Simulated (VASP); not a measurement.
Runs of VASP 6.6.1 on PbO (Litharge). It takes space group P4/nmm (No. 129, tetragonal). The conventional cell has a = 3.990 Å, b = 3.990 Å, c = 5.010 Å, α = 90.00°, β = 90.00°, γ = 90.00°. Around Pb (site symmetry 4mm) lie 4 O at 2.33 Å. Around O (site symmetry -4m2) lie 4 Pb at 2.33 Å. 

| share of exact exchange | gap on the mesh (eV) | pressure (GPa) | largest force (eV/Å) |
| --- | --- | --- | --- |
| 0.5 | (a) | -4.2 | 1.15 |
| 0.25 | 1.83 | (b) | 0.59 |
| 0.15 | 1.55 | 0.8 | 0.35 |
| 0.2 | 1.69 | 0.1 | 0.47 |
| 0.4 | 2.27 | -2.8 | 0.93 |
| 0.3 | 1.97 | -1.4 | 0.71 |
| 0.1 | 1.42 | 1.5 | (c) |
| 0.05 | 1.29 | 2.3 | 0.10 |

Alike in all rows: task single point; level HSE(alpha, omega); potentials or basis VASP PAW PBE potentials, release 64 (Pb_d, O); no spin polarisation; cell as given; k mesh 4 × 4 × 3; cutoff (eV) 520; smearing fermi-dirac 0.05 eV.

Q: Fill in the values left out.

A: (a) 2.57; (b) -0.7; (c) 0.23.

Caveats: the PAW data sets were made with another functional, which shifts forces and pressure a little; spin-orbit coupling is left out, which as a rule narrows the gap of such compounds by several tenths of an eV; an odd mesh through Γ misses points on the zone boundary, where band edges often lie.

A k mesh can miss the band edges, and the runs leave out spin-orbit coupling on Pb.

Time and hardware: 8 timed runs behind this (HSE(alpha single point; inputs of 4 atoms) needed 7.4 to 9 min of wall time each (median 8.7 min), on one MPI rank of Intel Xeon 6975P-C (Granite Rapids). Launch command: `mpirun -np 1 vasp_std > vasp.out`. The hosts were shared with other jobs.
